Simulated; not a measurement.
# PbS: pressure and energy above lowest point against volume scale

Free energy against uniform scaling of the volume at fixed shape and fractions; periodic cell, basis, potentials, k mesh and filling as listed. The results are calculated, by an electronic-structure code.

The cell before it is scaled or strained (space group P-6m2, No. 187):
```
CELL_PARAMETERS angstrom
4.08970 0.00000 0.00000
-2.04480 3.54180 0.00000
0.00000 0.00000 3.78820
ATOMIC_POSITIONS crystal
Pb 0.00000 0.00000 0.00000
S 0.66667 0.33333 0.50000
```

Settings of every row: functional LDA; dispersion none; potentials PAW; wave cutoff 500 eV; density cutoff 2000 eV; k mesh 6x6x6; k shift 0x0x0; occupations fermi dirac; smearing width 0.05 eV; spin none.

Limits: coarse k mesh, up to 40 meV an atom off; no spin-orbit coupling, which can matter with elements this heavy; the cell comes from a prototype or a list of computed structures and needn't be the stable phase.

```
row  volume scale  V (Å³/atom)  pressure (GPa)  energy above lowest point (meV/atom)
  1           0.9       24.692            1.24                                   1.4
  2         0.925       25.378           -0.52                                     0
  3          0.95       26.064           -2.02                                   5.5
  4         0.975        26.75           -3.35                                    17
  5             1       27.436           -4.51                                  33.9
  6         1.025       28.122               ?                                     ?
  7          1.05       28.808           -6.38                                  80.9
  8         1.075       29.494           -7.11                                 109.8
  9           1.1       30.179           -7.72                                 141.6
```

Question: what pressure and energy above lowest point should row 6 give?

Worked fit of pressure. Take u = (V_r/V)^(2/3) − 1 with V_r = 27.093 Å³ an atom, which is twice the finite (Eulerian) strain; such expansions in the strain, on which the Birch-Murnaghan equation of state is built, carry the rest volume and the bulk modulus. The shown rows have u = 0.06382, 0.04456, 0.02615, 0.00853, -0.00835, -0.04009, -0.05504, -0.06939. Least squares give pressure = −3.955 + 68.4 × u + 202.5 × u² GPa; a straight line predicts inner rows, each left out in turn, worse (root mean square 0.3 against 0.011 GPa). The rows lie off it by 0.00, -0.01, 0.01, 0.01, 0.00, -0.01, 0.00, 0.01. The pressure vanishes at u = 0.0503, or V = 25.17 Å³ an atom, and there the bulk modulus at fixed shape and fractions is B = −V dP/dV = (2/3)(1 + u) dP/du = 62.2 GPa. Letting shape and atoms relax would as a rule lower it, by much in layered, chain or molecular crystals. The withheld row has u = -0.02454, so the fit gives −3.955 + 68.4 × (-0.02454) + 202.5 × (-0.02454)² = -5.51 GPa.

The calculation gave -5.51 GPa. The fit meets it to the printed digit.

Worked fit of energy above lowest point. Take u = (V_r/V)^(2/3) − 1 with V_r = 27.093 Å³ an atom, which is twice the finite (Eulerian) strain; such expansions in the strain, on which the Birch-Murnaghan equation of state is built, carry the rest volume and the bulk modulus. The shown rows have u = 0.06382, 0.04456, 0.02615, 0.00853, -0.00835, -0.04009, -0.05504, -0.06939. Least squares give energy above lowest point = 24.88 − 998.5 × u + 9872 × u² meV/atom; a straight line predicts inner rows, each left out in turn, worse (root mean square 15 against 0.089 meV/atom). The rows lie off it by 0.0, 0.0, 0.0, -0.1, 0.0, 0.1, 0.1, -0.1. Its lowest point lies at u = 0.0506, or V = 25.16 Å³ an atom, and the curvature there gives the bulk modulus at fixed shape and fractions, B = (4/9)(1 + u)² E″(u)/V = 61.7 GPa. Letting shape and atoms relax would as a rule lower it, by much in layered, chain or molecular crystals. The withheld row has u = -0.02454, so the fit gives 24.88 − 998.5 × (-0.02454) + 9872 × (-0.02454)² = 55.3 meV/atom.

The calculation gave 55.4 meV/atom. The fit lies 0.1 meV/atom (0.071 % of the column's range) below it, one unit of the last digit.

Timing: 9 timed runs behind this (inputs of 2 atoms) took 2.5 to 3.1 s of wall time each (median 2.6 s), on one thread of Arm Neoverse V1. The hosts were shared, so the times are rough. The program was a development build.
